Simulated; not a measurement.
HgS:

```
Hg S
1.0
     0.00000    2.79076    2.79076
     2.79076    0.00000    2.79076
     2.79076    2.79076    0.00000
Hg S
1 1
Direct
  0.00000 0.00000 0.00000
  0.50000 0.50000 0.50000
```

Measurements of this composition are mostly on another form, of space group No. 152.

Program: an electronic-structure code. Alike in all runs: potentials or basis built-in PAW; cell as given. Hardware: 2 threads of Arm Neoverse V2, on a shared host.

Task: Order these runs on this cell by their wall time, lowest first.
A. task single point; level PBE; spin off; k mesh 8 × 8 × 8; cutoff (eV) 420; smearing gaussian 0.014 eV
B. task band structure; level r2SCAN; spin off; k mesh 8 × 8 × 8; cutoff (eV) 500; smearing fermi-dirac 0.05 eV; points for each segment of the path 14
C. task band structure; level BLYP; spin off; k mesh 8 × 8 × 8; cutoff (eV) 420; smearing fermi-dirac 0.05 eV; points for each segment of the path 14
D. task band structure; level r2SCAN; spin SOC, no magnetisation; k mesh 6 × 6 × 6; cutoff (eV) 500; smearing fermi-dirac 0.05 eV; points for each segment of the path 14

Result: A (0.69 s), C (1.7 s), B (4.2 s), D (25 s).
